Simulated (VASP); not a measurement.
The system is TaSe2.

```
Ta Se
1.0
     3.50985    0.00000    0.00000
    -1.75492    3.03962    0.00000
     0.00000    0.00000    6.59960
Ta Se
1 2
Direct
  0.00000 0.00000 0.00000
  0.33333 0.66667 0.24661
  0.66667 0.33333 0.75339
```

The cell is a database's computed one.

| Quantity | Value |
| --- | --- |
| Program | VASP 6.6.1 |
| Task | relaxation of cell and atoms |
| Functional | revPBE |
| Dispersion | D3(BJ) |
| Potentials or basis | VASP PAW PBE potentials, release 64 (Ta_pv, Se) |
| Cutoff | 600 eV |
| k mesh | 9 × 9 × 4 |
| Occupations | fermi-dirac, width 0.05 eV |
| Spin | no spin polarisation |

At the start: pressure -2.5 GPa; volume 23.47 Å³/atom.

Task: Where does the relaxation end?

Result: Over 17 steps the energy falls by 62.8 meV/atom and the volume is 20.22 Å³/atom (-13.9 %); space group P-3m1 (No. 164, to 0.05 Å).

Step by step:
| step | energy change (eV) | largest force (eV/Å) | pressure (GPa) | volume (Å³) |
| --- | --- | --- | --- | --- |
| 1 | 0.0000 | 0.4091 | -2.54 | 70.41 |
| 2 | -0.0426 | 0.8806 | 1.64 | 66.69 |
| 3 | -0.0426 | 0.8880 | 1.71 | 66.63 |
| 4 | -0.0740 | 0.6293 | 1.00 | 65.86 |
| 5 | -0.0935 | 0.1993 | 0.08 | 64.66 |
| 6 | -0.1109 | 0.1495 | -0.40 | 64.45 |
| 7 | -0.1503 | 0.0019 | -1.64 | 63.79 |
| 8 | -0.1665 | 0.3352 | -3.35 | 62.34 |
| 9 | -0.1717 | 0.1646 | -2.63 | 62.99 |
| 10 | -0.1849 | 0.0501 | -0.78 | 61.70 |
| 11 | -0.1859 | 0.1225 | -0.12 | 61.27 |
| 12 | -0.1859 | 0.1281 | -0.07 | 61.24 |
| 13 | -0.1869 | 0.1025 | -0.01 | 61.09 |
| 14 | -0.1883 | 0.0257 | 0.14 | 60.63 |
| 15 | -0.1883 | 0.0197 | 0.15 | 60.59 |
| 16 | -0.1883 | 0.0131 | -0.10 | 60.70 |
| 17 | -0.1884 | 0.0021 | 0.01 | 60.65 |

Final structure:
```cif
data_structure
_symmetry_space_group_name_H-M 'P 1'
_symmetry_Int_Tables_number 1
_cell_length_a 3.4114
_cell_length_b 3.4114
_cell_length_c 6.0178
_cell_angle_alpha 90.000
_cell_angle_beta 90.000
_cell_angle_gamma 120.000
_cell_volume 60.65
loop_
_atom_site_label
_atom_site_type_symbol
_atom_site_fract_x
_atom_site_fract_y
_atom_site_fract_z
_atom_site_occupancy
Ta1 Ta 0.00000 0.00000 0.00000 1
Se1 Se 0.33333 0.66667 0.27901 1
Se2 Se 0.66667 0.33333 0.72099 1
```

Caveat: the PAW data sets were made with another functional, which shifts forces and pressure a little.

Time and hardware: the revPBE+D3(BJ) cell relaxation behind this (3 atoms in its input) took 5.8 min of wall time on one MPI rank of AMD EPYC 9R45 (Zen 5). The command was `mpirun -np 1 vasp_std > vasp.out`. The host was shared with other jobs, which can slow a run.
